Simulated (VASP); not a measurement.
# Settings for TiS₂: change of the density on joining parts

TiS₂, P-3m1 (no. 164), 3 atoms in the cell. PBE, change of the density when parts are joined; PAW potentials Ti_sv, S (PBE set). VASP 6.6.1.

Wanted: electrons moved within 0.01 per cell; change half way within 0.002 e/Å³.

Parts: the Ti atoms and the rest.

The series start from Cutoff ENCUT (eV): 500; k mesh: 7 × 7 × 4; PREC: Accurate. Each series keeps the choices made before it, and each single choice may use up half of a tolerance. Times cover all steps of a run.

## Cutoff ENCUT (eV)

| Cutoff ENCUT (eV) | Electrons moved (per cell) | Change half way, largest deviation (e/Å³) | Time (s) |
|---|---|---|---|
| 300 | 0.803 | 0.0009 | 15 |
| 400 | 0.802 | 0.0007 | 21 |
| 500 | 0.802 | 0.0002 | 25 |
| 700 (reference) | 0.802 | 0.0000 | 44 |

Chosen: 300, the loosest value from which every tighter one stays within half of the tolerance.

## k mesh

| k mesh | Electrons moved (per cell) | Change half way, largest deviation (e/Å³) |
|---|---|---|
| 4 × 4 × 2 | 0.816 | 0.0035 |
| 5 × 5 × 3 | 0.816 | 0.0009 |
| 7 × 7 × 4 | 0.803 | 0.0016 |
| 9 × 9 × 5 | 0.799 | 0.0015 |
| 13 × 13 × 7 (reference) | 0.801 | 0.0000 |

Chosen: 13 × 13 × 7; the next looser run is off by more than half of the tolerance, so convergence isn't shown beyond this value.

## PREC

| PREC | Electrons moved (per cell) | Change half way, largest deviation (e/Å³) | Time (s) |
|---|---|---|---|
| Accurate | 0.801 | 0.0000 | 41 |
| Normal | 0.802 | 0.0007 | 26 |
| Single | 0.801 | 0.0001 | 36 |

Chosen: Normal, the fastest of those that stay within half of the tolerance.

## All choices together

| Input | Electrons moved (per cell) | Change half way, largest deviation (e/Å³) |
|---|---|---|
| program defaults but ENCUT = 400, k points 0.5 per Å apart (naive) | 0.809 | 0.0018 |
| chosen settings | 0.802 | 0.0011 |
| reference settings throughout | 0.801 | 0.0000 |

The chosen settings stay within the tolerance of the reference run, but the reference itself isn't shown to be converged in: k mesh.

Values of the reference run: Change half way: 0.1162, -0.02192, -0.00242 e/Å³.

## The input

INCAR.step1:
```
PREC = Normal ; ENCUT = 300
EDIFF = 1E-6 ; ISMEAR = 0
SIGMA = 0.02 ; LASPH = True
LREAL = False ; ALGO = Normal
NELM = 120 ; LWAVE = False
LCHARG = True ; NBANDS = 19
KPAR = 4 ; GGA = PE
LMAXMIX = 4
```

INCAR.step2, as INCAR.step1 but for:
```
- SIGMA = 0.02
- NBANDS = 19
+ SIGMA = 0.05
```

KPOINTS:
```
Automatic mesh
0
Gamma
  13 13 7
  0 0 0
```

POSCAR.step1:
```
TiS2
1.0
    3.4120000000      0.0000000000      0.0000000000
   -1.7060000000      2.9548786777      0.0000000000
    0.0000000000      0.0000000000      5.6950000000
Ti S
1 2
Direct
    0.0000000000      0.0000000000      0.0000000000
    0.6666666667      0.3333333333      0.7500000000
    0.3333333333      0.6666666667      0.2500000000
```

POSCAR.step2:
```
Ti
1.0
    3.4120000000      0.0000000000      0.0000000000
   -1.7060000000      2.9548786777      0.0000000000
    0.0000000000      0.0000000000      5.6950000000
Ti
1
Direct
    0.0000000000      0.0000000000      0.0000000000
```

POSCAR.step3:
```
S
1.0
    3.4120000000      0.0000000000      0.0000000000
   -1.7060000000      2.9548786777      0.0000000000
    0.0000000000      0.0000000000      5.6950000000
S
2
Direct
    0.6666666667      0.3333333333      0.7500000000
    0.3333333333      0.6666666667      0.2500000000
```

Commands (each step's output is kept before the next begins):
```
cat potpaw_PBE.64/Ti_sv/POTCAR potpaw_PBE.64/S/POTCAR > POTCAR
cp INCAR.step1 INCAR
cp POSCAR.step1 POSCAR
mpirun -np 4 vasp_std > vasp.out
cat potpaw_PBE.64/Ti_sv/POTCAR > POTCAR
rm WAVECAR CHGCAR CHG
cp INCAR.step2 INCAR
cp POSCAR.step2 POSCAR
mpirun -np 4 vasp_std > vasp.out
cat potpaw_PBE.64/S/POTCAR > POTCAR
rm WAVECAR CHGCAR CHG
cp POSCAR.step3 POSCAR
mpirun -np 4 vasp_std > vasp.out
```

The naive input happens to agree within the tolerance here, in 6.9 s.

Limits: the parts are computed at the places that they have in the crystal, without relaxing.

The chosen input took VASP 6.6.1 26 s on 4 cores (Intel Xeon Platinum 8488C (Sapphire Rapids)), a shared host.

## An input that fails: ENCUT = 300 for the parts alone (steps 2 and 3), whose density grids then differ from the whole's

It ends without the result that was asked for.

Changes against the starting input:
```
(steps 2 and 3)
- ENCUT = 500
+ ENCUT = 300
```
